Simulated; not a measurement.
An input and the part of its output that reports the observables at the nuclei.

The start is an entry of the Crystallography Open Database (COD).

```yaml
crystal:
  lattice:
    - [0.0, 4.265, 4.265]
    - [4.265, 0.0, 4.265]
    - [4.265, 4.265, 0.0]
  atoms:
    - { symbol: Mg, position: [0.5, 0.5, 0.5] }
    - { symbol: Mg, position: [0.75, 0.75, 0.75] }
    - { symbol: Rh, position: [0.125, 0.125, 0.125] }
    - { symbol: Rh, position: [0.625, 0.125, 0.125] }
    - { symbol: Rh, position: [0.125, 0.125, 0.625] }
    - { symbol: Rh, position: [0.125, 0.625, 0.125] }
    - { symbol: O, position: [0.88, 0.88, 0.88] }
    - { symbol: O, position: [0.89, 0.37, 0.37] }
    - { symbol: O, position: [0.88, 0.88, 0.36] }
    - { symbol: O, position: [0.37, 0.89, 0.37] }
    - { symbol: O, position: [0.36, 0.88, 0.88] }
    - { symbol: O, position: [0.37, 0.37, 0.37] }
    - { symbol: O, position: [0.88, 0.36, 0.88] }
    - { symbol: O, position: [0.37, 0.37, 0.89] }
kpoints:
  mp_grid: { grid: [4, 4, 4] }
scf:
  occupations: { method: fermi_dirac, width: 0.02 }
hamiltonian:
  xc: pbe
  pseudopotentials: { kind: paw }
output:
  forces: true
  stress: true
  populations: true
  efg:
    quadrupole_moments_barn: { Mg: 0.1994, O: -0.02558 }
    contact_densities: true
relax:
  f_tol: 0.02
  max_steps: 60
```

```sh
dft run input.yaml --threads 1 --pin off --max-ram 3072MiB --backend cpu --events-out ev --progress --plain --runs-dir out
```

The run relaxes the ions first, and the block belongs to the relaxed positions.

Of the output, the block on the nuclei alone is shown; the set-up, the SCF iterations, energies, forces and stress are cut. One atom of each set with nearly equal values is shown.

```
--- PAW observables at the nuclei: V_zz in 10²¹ V/m², potentials from the cell's mean, atoms counted from 1 ---
  atom   1  Mg V_zz =    +0.000000   η = 0.0000   by run symmetry: forbidden   C_q = +0.0000 MHz
            electrostatic potential = -1107.309074 V   contact ρ = 7797.175903 e/Å³
  atom   3  Rh V_zz =    -3.018741   η = 0.0000   by run symmetry: allowed
            electrostatic potential = -7018.365180 V   contact ρ = 789860.975931 e/Å³
  atom   7  O  V_zz =    -1.901785   η = 0.0000   by run symmetry: allowed   C_q = +1.1763 MHz
            electrostatic potential = -626.010713 V   contact ρ = 2156.735800 e/Å³
```

The relaxation (4 steps) took 20 s of wall time (20 s of CPU time) and 0.51 GiB at its peak, on 1 thread of Arm Neoverse V2 (aarch64; 8 cores open to the job, memory cap 3.0 GiB, no GPU), a shared host with a load of 0.4 a core.

At this cell the PBE pressure is 6 GPa, so with PBE the cell would grow if it were relaxed. Without spin–orbit coupling (the program notes it for Rh) the gradients can shift by some per cent, and by up to a factor of two, as the program warns. With these PAW files V_zz is typically within 2 to 3 % of all-electron values, but misses above 10 % occur on Rh.
